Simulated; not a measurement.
This script for a convergence test of the plane-wave cutoff of Cu3Pt, space group Pm-3m with the Python package of the program (0.2.0) holds a mistake.

`ecut.py`
```python
"""Cutoff test for Cu3Pt."""

import csv

import dft as az
import numpy as np

vectors = np.array([
    [3.71, 0.0, 0.0],
    [0.0, 3.71, 0.0],
    [0.0, 0.0, 3.71],
])
system = (
    az.Lattice.of(vectors)
    .atom("Cu", (0.0, 0.5, 0.5))
    .atom("Cu", (0.5, 0.0, 0.5))
    .atom("Cu", (0.5, 0.5, 0.0))
    .atom("Pt", (0.0, 0.0, 0.0))
)

job = (
    system.calculation()
    .functional("LDA")
    .kpoints(6, center="gamma")
    .occupations("methfessel_paxton", width=100 * az.meV)
    .stress()
)

rows = []
for value in [250, 300, 350, 400, 450]:
    rep = job.basis(value).run(threads=1, pin="off").report
    rows.append((value, rep["free_energy"] / len(rep["lattice"]["sites"]), rep["n_iterations"], sum(rep["stress_gpa"][i][i] for i in range(3)) / 3, rep["n_pw"]))

with open("ecut.csv", "w", newline="") as handle:
    writer = csv.writer(handle)
    writer.writerow(["cutoff (eV)", "F/atom (eV)", "iterations", "P (GPa)", "plane waves"])
    writer.writerows([round(v, 5) if isinstance(v, float) else v for v in row] for row in rows)

# the last row is the reference
for row in rows[:-1]:
    shift = 1000 * (row[1] - rows[-1][1])
    print(f"{row[0]}: {shift:+.2f} meV/atom" + ("  (within 2 meV)" if abs(shift) < 2 else ""))
```

Running `python ecut.py` prints:
```text
DeckWarning: basis.ecutwfc = 250 eV is below the records' recommended 420 eV, and the density's cutoff is lower with it unless basis.ecutrho_ratio is high enough to keep the records' density cutoff: compare with a run at a higher cutoff
Traceback (most recent call last):
  File "ecut.py", line 32, in <module>
    rows.append((value, rep["free_energy"] / len(rep["lattice"]["sites"]), rep["n_iterations"], sum(rep["stress_gpa"][i][i] for i in range(3)) / 3, rep["n_pw"]))
                        ~~~^^^^^^^^^^^^^^^
KeyError: 'free_energy'
```
(Warnings from the package without file and line.)

Why does it end like this?

The fault: the report has no such key (the free energy stands under free_energy_ev). The correction:

```diff
--- before
+++ after
@@ -31,3 +31,3 @@
     rep = job.basis(value).run(threads=1, pin="off").report
-    rows.append((value, rep["free_energy"] / len(rep["lattice"]["sites"]), rep["n_iterations"], sum(rep["stress_gpa"][i][i] for i in range(3)) / 3, rep["n_pw"]))
+    rows.append((value, rep["free_energy_ev"] / len(rep["lattice"]["sites"]), rep["n_iterations"], sum(rep["stress_gpa"][i][i] for i in range(3)) / 3, rep["n_pw"]))
```

After the fix:

Running `python ecut.py` prints:
```text
DeckWarning: basis.ecutwfc = 250 eV is below the records' recommended 420 eV, and the density's cutoff is lower with it unless basis.ecutrho_ratio is high enough to keep the records' density cutoff: compare with a run at a higher cutoff
DeckWarning: basis.ecutwfc = 300 eV is below the records' recommended 420 eV, and the density's cutoff is lower with it unless basis.ecutrho_ratio is high enough to keep the records' density cutoff: compare with a run at a higher cutoff
DeckWarning: basis.ecutwfc = 350 eV is below the records' recommended 420 eV, and the density's cutoff is lower with it unless basis.ecutrho_ratio is high enough to keep the records' density cutoff: compare with a run at a higher cutoff
DeckWarning: basis.ecutwfc = 400 eV is below the records' recommended 420 eV, and the density's cutoff is lower with it unless basis.ecutrho_ratio is high enough to keep the records' density cutoff: compare with a run at a higher cutoff
250: +2341.78 meV/atom
300: +252.49 meV/atom
350: +15.79 meV/atom
400: +1.22 meV/atom  (within 2 meV)
```
(Warnings from the package without file and line.)

`ecut.csv`, as written:
```csv
cutoff (eV),F/atom (eV),iterations,P (GPa),plane waves
250,-7975.79377,8,-1.39512,461
300,-7977.88305,7,-11.61889,619
350,-7978.11975,7,-12.48199,751
400,-7978.13432,7,-12.5543,925
450,-7978.13554,7,-12.56949,1141
```

The run is spin-unpolarised. For a metal this k-point mesh is coarse: on a finer one energies can move by several to tens of meV an atom and pressures by half a GPa or more, differences at one mesh by less. Pressure is positive in compression. Spin-orbit coupling, which matters for elements this heavy, is left out. The structure is a deposited one; some such entries were measured under pressure or heat, so a shift against it needn't be the functional's error alone. Shifts are counted from the last row, which is itself no proven limit. The whole script took 11 s on 1 thread of Arm Neoverse V2 (shared host), peak memory 0.42 GiB.

(Lines on the test bed's own set-up are left out of the output.)
